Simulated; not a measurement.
**GeSe2**

Computed with an electronic-structure code (plane waves, PAW, 420 eV cutoff): PBE, scalar-relativistic, no spin polarisation, 8×8×8 k-mesh, Gaussian smearing of 0.05 eV. The datasets are the program's generated set soft_2.

```
Ge Se
1.0
    -3.03498    3.03498    4.82472
     3.03498   -3.03498    4.82472
     3.03498    3.03498   -4.82472
Ge Se
2 4
Direct
  0.50000 0.50000 0.00000
  0.25000 0.75000 0.50000
  0.37505 0.85858 0.98359
  0.14142 0.12501 0.51647
  0.87499 0.39146 0.01641
  0.60854 0.62495 0.48353
```

The chain of runs began from a cell as deposited in COD, expanded in volume.

The run above is the reference. The same cell was run again with other input settings; several of them aren't fit for production, so the rows show the settings' effect and aren't properties of the material.

```tsv
keys changed	outcome	ΔE (meV/atom)	P (GPa)	gap on the mesh (eV)	cell moment (μB)	largest force component (eV/Å)	SCF iterations	rough core-seconds	new warnings
none (reference)	converged	0.0	0.0	1.64	–	0.001	–	–	–
hamiltonian.xc: "pbe" → "pbesol"; scf.n_extra_bands: 4	converged	–	-2.1	1.58	–	0.184	7	60	–
kpoints.mp_grid.shift: [0.5, 0.5, 0.5]	converged	0.0	0.0	1.69	–	0.001	7	50	–
crystal.symmetry: {"detect": false}	converged	0.0	0.0	1.64	–	0.001	7	180	–
scf.occupations.method: "gaussian" → "methfessel_paxton"; scf.mixing.algorithm: "anderson"; scf.mixing.beta: 0.2	converged	0.0	0.0	1.64	–	0.001	9	60	–
```

These changes also left energy (to 0.1 meV/atom), pressure, gap, moment and forces as in the reference: scf.mixing.algorithm: "broyden"; scf.mixing.beta: 0.1; kpoints.mp_grid.grid: [8, 8, 8] → [6, 6, 6]; crystal.symmetry: {"detect": false} | scf.lower_state_search: "off" | scf.lower_state_search: "light"; crystal.symmetry: {"detect": false}.

ΔE is the energy with the smearing extrapolated to zero. It is left out where the change alters the Hamiltonian or the spin treatment. The varied runs start from atomic densities (corrected by the program's trained start where that serves), with the default search for lower states unless a row changes it.

(1) What happens with these changes: scf.mixing.algorithm: "msr1"; scf.mixing.beta: 0.2; scf.mixing.ndim: 2; hamiltonian.pseudopotentials: {"kind": "nc", "accuracy": "standard"}; hamiltonian.xc: "pbe" → "rpbe"?

(2) What happens with these changes: scf.occupations.method: "gaussian" → "cold"; scf.occupations.width: 0.05 → 0.2; hamiltonian.xc: "pbe" → "revpbe"?

Answers:

(1) outcome converged, P (GPa) -5.5, gap on the mesh (eV) 0.99, largest force component (eV/Å) 0.279, SCF iterations 12, rough core-seconds 70, new warnings cutoff below recommended.

(2) outcome converged, P (GPa) 1.1, gap on the mesh (eV) 1.71, largest force component (eV/Å) 0.034, SCF iterations 7, rough core-seconds 100.

Other pseudopotential files need their own cutoff; where it is too low, pressure and moments show the cutoff and not the files.

Of the reference: Kohn–Sham gaps of semilocal functionals lie under measured ones, often by a third or more.

Hardware used for the timed runs behind this: 4 threads of Arm Neoverse V2. The hosts were shared, and the program was a development build.
